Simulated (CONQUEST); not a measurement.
# Al2CdS4 in CONQUEST: convergence with k mesh

Input of the first run (k mesh 1 × 1 × 1); the others differ in this setting and in those tied to it:

Conquest_input

```
IO.Title Al2CdS4
IO.Coordinates coords.dat
IO.FractionalAtomicCoords T
IO.Iprint 2
IO.Iprint_init 1
General.NumberOfSpecies 3
General.PseudopotentialType hamann
AtomMove.TypeOfRun static
AtomMove.FullStress T
Grid.GridCutoff 120
DM.SolutionMethod diagon
Diag.MPMesh T
Diag.GammaCentred T
Diag.MPMeshX 1
Diag.MPMeshY 1
Diag.MPMeshZ 1
Diag.kT 0.00183747
minE.SCTolerance 1e-6
SC.MaxIters 100
IO.AtomChargeOutput T
%block ChemicalSpeciesLabel
1 112.410 Cd
2 32.070 S
3 26.980 Al
%endblock
```

coords.dat

```
   10.5144361574     0.0000000000     0.0000000000
    0.0000000000    10.5144361574     0.0000000000
    0.0000000000     0.0000000000    19.5019736061
14
  0.4931315000   0.5067215000   0.0029435000 1 T T T
  0.9931315000   0.0067215000   0.5029435000 1 T T T
  0.2595820000   0.7523660000   0.3719780000 2 T T T
  0.7595820000   0.2523660000   0.8719780000 2 T T T
  0.2517400000   0.2620600000   0.6256150000 2 T T T
  0.7517400000   0.7620600000   0.1256150000 2 T T T
  0.2318145000   0.7462605000   0.8657305000 2 T T T
  0.7318145000   0.2462605000   0.3657305000 2 T T T
  0.2495630000   0.2333400000   0.1298020000 2 T T T
  0.7495630000   0.7333400000   0.6298020000 2 T T T
  0.0024950000   0.0081340000   0.0010450000 3 T T T
  0.5024950000   0.5081340000   0.5010450000 3 T T T
  0.4981950000   0.0069410000   0.7524130000 3 T T T
  0.9981950000   0.5069410000   0.2524130000 3 T T T
```

Potentials or basis: PseudoDojo NC PBE, DZP, grid cutoff 120 Ha.

Run with:

```bash
$ OMP_NUM_THREADS=1 Conquest
```

The cell isn't the ideal one: atoms moved at random.

Hardware: 1 thread of Intel(R) Xeon(R) Platinum 8488C (Sapphire Rapids), with other jobs on the host.

Question: The values tried are 1 × 1 × 1, 2 × 2 × 1, 2 × 2 × 2, 3 × 3 × 2, 4 × 4 × 2, 4 × 4 × 3, 5 × 5 × 3, 6 × 6 × 4, 7 × 7 × 4, loosest first. From which on does the pressure stay within 0.1 GPa of the tightest run that finished?

Answer: From 2 × 2 × 2 on.

```csv
k mesh,"energy less the tightest run, at zero smearing (meV/atom)",pressure (GPa),largest force (eV/Å),gap on the mesh (eV),SCF cycles,CPU time (s),peak memory (GiB)
1 × 1 × 1,139.90,1.71,2.342,2.675,8,120,2
2 × 2 × 1,19.76,0.74,2.229,2.664,8,120,2
2 × 2 × 2,5.60,0.58,2.201,2.673,8,120,2
3 × 3 × 2,0.38,0.52,2.198,2.675,8,120,2
4 × 4 × 2,0.10,0.52,2.197,2.675,8,140,2
4 × 4 × 3,0.03,0.52,2.196,2.675,8,160,2
5 × 5 × 3,0.01,0.52,2.196,2.675,8,170,2
6 × 6 × 4,0.00,0.52,2.196,2.675,8,300,2
7 × 7 × 4,0.00,0.52,2.196,2.675,8,320,2
```

Against the tightest run, the energy stays within 1 meV/atom from 3 × 3 × 2 on; the largest force stays within 0.005 eV/Å from 2 × 2 × 2 on; the gap on the mesh stays within 0.01 eV from 2 × 2 × 2 on. Meshes of other sizes hit other points, so gaps and Fermi surfaces needn't settle smoothly. The tightest run that finished is the yardstick and may itself not be fully converged.

Caveat, for the tightest run too: an odd mesh through Γ misses points on the zone boundary, where band edges often lie; the basis of atomic orbitals isn't converged, which shifts pressures, moduli and gaps.
